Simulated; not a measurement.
**C: a strain scan**

Aim: for C, see how energy and stress answer to the strain pattern (1, 1, 0, 0, 0, 0).

Program: an electronic-structure code. Level of theory: DFT PBE+D3(BJ), scalar-relativistic, plane waves, PAW. These are calculated values, not measurements.

**1. The system as given**

Symmetry: R-3m, No. 166, trigonal system. Conventional cell: a = 2.456 Å, b = 2.456 Å, c = 10.041 Å, α = 90.00°, β = 90.00°, γ = 120.00°. C (site symmetry 3m) is surrounded by 3 C at 1.42 Å.

Coordinates:

```
CELL_PARAMETERS angstrom
1.22803 0.70900 3.34701
-1.22803 0.70900 3.34701
0.00000 -1.41800 3.34701
ATOMIC_POSITIONS crystal
C 0.16400 0.16400 0.16400
C 0.83600 0.83600 0.83600
```

The cell is taken as given, not relaxed at this level.

**2. The undisturbed cell**

input.yaml

```yaml
crystal:
  lattice:
    - [1.2280263465, 0.7090013417, 3.3470108394]
    - [-1.2280263465, 0.7090013417, 3.3470108394]
    - [0.0, -1.4180026834, 3.3470108394]
  atoms:
    - { symbol: C, position: [0.164, 0.164, 0.164] }
    - { symbol: C, position: [0.836, 0.836, 0.836] }
basis:
  ecutwfc: 350.0
kpoints:
  mp_grid: { grid: [6, 6, 6] }
hamiltonian:
  xc: pbe
  dispersion: d3bj
scf:
  occupations: { method: gaussian, width: 0.05 }
output:
  forces: true
  stress: true
  eigenvalues: true
```

Launch:

```sh
$ dft run input.yaml --threads 1 --pin off --max-ram 2560MiB --backend cpu --events-out ev --progress --plain --runs-dir out
```

**3. Next: a strain scan**

The cell is strained by ε times the Voigt pattern (1, 1, 0, 0, 0, 0) (xx, yy, zz, yz, xz, xy; engineering shear), with fractional coordinates fixed (clamped ions). The stress on the pattern is the sum of the stress components weighted by it, tension positive.

**4. Point ε = -0.1000**

Edit input.yaml of step 2 so:

```diff
@@ -2,5 +2,5 @@
   lattice:
-    - [1.2280263465, 0.7090013417, 3.3470108394]
-    - [-1.2280263465, 0.7090013417, 3.3470108394]
-    - [0.0, -1.4180026834, 3.3470108394]
+    - [1.1052237118, 0.6381012075, 3.3470108394]
+    - [-1.1052237118, 0.6381012075, 3.3470108394]
+    - [0.0, -1.2762024151, 3.3470108394]
   atoms:
```

**5. ε = 0.0750**

Edit input.yaml of step 4 so:

```diff
@@ -2,5 +2,5 @@
   lattice:
-    - [1.1052237118, 0.6381012075, 3.3470108394]
-    - [-1.1052237118, 0.6381012075, 3.3470108394]
-    - [0.0, -1.2762024151, 3.3470108394]
+    - [1.3201283225, 0.7621764423, 3.3470108394]
+    - [-1.3201283225, 0.7621764423, 3.3470108394]
+    - [0.0, -1.5243528847, 3.3470108394]
   atoms:
```

**6. ε = -0.0500**

Edit input.yaml of step 5 so:

```diff
@@ -2,5 +2,5 @@
   lattice:
-    - [1.3201283225, 0.7621764423, 3.3470108394]
-    - [-1.3201283225, 0.7621764423, 3.3470108394]
-    - [0.0, -1.5243528847, 3.3470108394]
+    - [1.1666250292, 0.6735512746, 3.3470108394]
+    - [-1.1666250292, 0.6735512746, 3.3470108394]
+    - [0.0, -1.3471025493, 3.3470108394]
   atoms:
```

**7. At ε = 0.0250**

Edit input.yaml of step 6 so:

```diff
@@ -2,5 +2,5 @@
   lattice:
-    - [1.1666250292, 0.6735512746, 3.3470108394]
-    - [-1.1666250292, 0.6735512746, 3.3470108394]
-    - [0.0, -1.3471025493, 3.3470108394]
+    - [1.2587270051, 0.7267263753, 3.3470108394]
+    - [-1.2587270051, 0.7267263753, 3.3470108394]
+    - [0.0, -1.4534527505, 3.3470108394]
   atoms:
```

**8. Point ε = 0.1000**

Edit input.yaml of step 7 so:

```diff
@@ -2,5 +2,5 @@
   lattice:
-    - [1.2587270051, 0.7267263753, 3.3470108394]
-    - [-1.2587270051, 0.7267263753, 3.3470108394]
-    - [0.0, -1.4534527505, 3.3470108394]
+    - [1.3508289811, 0.7799014759, 3.3470108394]
+    - [-1.3508289811, 0.7799014759, 3.3470108394]
+    - [0.0, -1.5598029518, 3.3470108394]
   atoms:
```

**9. At ε = -0.0750**

Edit input.yaml of step 8 so:

```diff
@@ -2,5 +2,5 @@
   lattice:
-    - [1.3508289811, 0.7799014759, 3.3470108394]
-    - [-1.3508289811, 0.7799014759, 3.3470108394]
-    - [0.0, -1.5598029518, 3.3470108394]
+    - [1.1359243705, 0.6558262411, 3.3470108394]
+    - [-1.1359243705, 0.6558262411, 3.3470108394]
+    - [0.0, -1.3116524822, 3.3470108394]
   atoms:
```

**10. ε = 0.0500**

Edit input.yaml of step 9 so:

```diff
@@ -2,5 +2,5 @@
   lattice:
-    - [1.1359243705, 0.6558262411, 3.3470108394]
-    - [-1.1359243705, 0.6558262411, 3.3470108394]
-    - [0.0, -1.3116524822, 3.3470108394]
+    - [1.2894276638, 0.7444514088, 3.3470108394]
+    - [-1.2894276638, 0.7444514088, 3.3470108394]
+    - [0.0, -1.4889028176, 3.3470108394]
   atoms:
```

**11. Point ε = -0.0250**

Edit input.yaml of step 10 so:

```diff
@@ -2,5 +2,5 @@
   lattice:
-    - [1.2894276638, 0.7444514088, 3.3470108394]
-    - [-1.2894276638, 0.7444514088, 3.3470108394]
-    - [0.0, -1.4889028176, 3.3470108394]
+    - [1.1973256878, 0.6912763082, 3.3470108394]
+    - [-1.1973256878, 0.6912763082, 3.3470108394]
+    - [0.0, -1.3825526163, 3.3470108394]
   atoms:
```

**12. Point ε = 0.0875**

Edit input.yaml of step 11 so:

```diff
@@ -2,5 +2,5 @@
   lattice:
-    - [1.1973256878, 0.6912763082, 3.3470108394]
-    - [-1.1973256878, 0.6912763082, 3.3470108394]
-    - [0.0, -1.3825526163, 3.3470108394]
+    - [1.3354786518, 0.7710389591, 3.3470108394]
+    - [-1.3354786518, 0.7710389591, 3.3470108394]
+    - [0.0, -1.5420779182, 3.3470108394]
   atoms:
```

(Steps that only read results are left out.)

Before running it: what results should come out? Wanted: slope of the stress at ε = 0, over ±0.0250.

As calculated:

| quantity | value |
| --- | --- |
| slope of the stress at ε = 0, over ±0.0250 | 2773 GPa |

In words: The settings of these runs were drawn from a wide range and may not be converged. From the stress slope, C11 + C22 + 2 C12 is about 2773 GPa with the ions clamped; letting the atoms relax could not make it stiffer. The reference stands under 3.2 GPa, so this is no zero-stress constant. The undisturbed cell stays the lowest of the sampled points. Compression costs more than tension: 984.8 against 504.4 meV/atom at the ends. The gap on the mesh stays between 0.65 and 0.82 eV. The settings are coarse, so take the values as rough.

**Sources of the measured values.**

Fullerene $\mathrm{C_{60}}$: measured properties of the molecular solid

The space group $R\bar{3}m$ belongs to the rhombohedral polymer of $\mathrm{C_{60}}$, but the values below describe unpolymerised molecules, whose pure solid is face-centred cubic at room temperature. The Raman pentagon-pinch mode shows this for the films in which it was measured, since in the polymer it lies roughly $60\ \mathrm{cm^{-1}}$ lower.

That mode, $A_g(2)$, was found at $1465\ \mathrm{cm^{-1}}$ in a 160 nm film on Si(100), with 514.5 nm excitation [3], and at $1468\ \mathrm{cm^{-1}}$ in a film between gold mirrors, where tuning the cavity enhanced it selectively [4]. Calibration or laser heating could account for the difference. The cavity spectra also gave the lowest $H_g$ mode at $270\ \mathrm{cm^{-1}}$ and the breathing mode $A_g(1)$ at $495\ \mathrm{cm^{-1}}$ [4]. All three were measured at room temperature. Anharmonicity places the observed pinch mode below its harmonic frequency, by roughly 1 to 2%.

Neutral $\mathrm{C_{60}}$ segregated within nominal $\mathrm{Na_2C_{60}}$ absorbs in the infrared at $1428\ \mathrm{cm^{-1}}$, the $T_{1u}(4)$ mode, at room temperature [2]. In the same material, a $^{13}\mathrm{C}$ NMR line at 143 ppm relative to TMS, which appeared with a repetition time of 250 s, was assigned to the neutral molecules [2].

The optical absorption edge of an unirradiated 230 nm film on quartz gave a gap of 1.97 eV; reported gaps run from about 1.5 eV in highly crystalline films to 2.3 eV in highly disordered ones [3]. Two-photon photoemission from a film on graphite gave a HOMO–LUMO separation of 2.9 eV, read from peak to peak for the outermost layer and dependent on the assignment of one peak to the LUMO of the neutral molecule [1]. The paper holds that it exceeds the bulk gap because surface molecules have fewer neighbours, but the bulk gap it cites was taken from thresholds, not peaks [1]; peak-to-peak separations from direct and inverse photoemission are larger, roughly 3.5 eV. The optical and transport gaps are different quantities: electron–hole attraction lowers the optical gap below the transport gap. Photoelectron spectroscopy put the HOMO onset 1.8 eV below the Fermi level on graphite [1].

The C 1s binding energy was 284.6 eV in air-exposed powder pressed into a pellet [5], and 285.0 eV for the fitted $sp^2$ component of a partly surface-oxidised powder [6]. Energy referencing and peak fitting may both contribute to the difference. In X-ray absorption by free-standing crystallites, the last $\pi^*$ peak lies at 288.5 eV, assigned to an $a_g$ orbital with the help of calculation [5].

Sources

[1] "Direct observation of photocarrier electron dynamics in C60 films on graphite by time-resolved two-photon photoemission" (2016, doi:10.1038/srep35853)
[2] "Phase segregation on the nanoscale in Na2C60" (2006, arXiv:cond-mat/0607245)
[3] "Swift Heavy Ion Induced Modification Studies of C60 Thin Films" (2002, arXiv:cond-mat/0207602)
[4] "Microcavity Enhanced Raman Spectroscopy of Fullerene C60 Bucky Balls" (2020, doi:10.3390/s20051470)
[5] "Spectromicroscopy of C60 and azafullerene C59N: Identifying surface adsorbed water" (2016, doi:10.1038/srep35605)
[6] "Fullerene Rosette: Two-Dimensional Interactive Nanoarchitectonics and Selective Vapor Sensing" (2022, doi:10.3390/ijms23105454)

Timing: 10 of the runs behind this (PBE+D3(BJ) single point; inputs of 2 atoms) took 0.22 to 0.28 s of wall time each (median 0.24 s), on one thread of Intel Xeon 6975P-C (Granite Rapids). The hosts were shared with other jobs. The program was a development build.
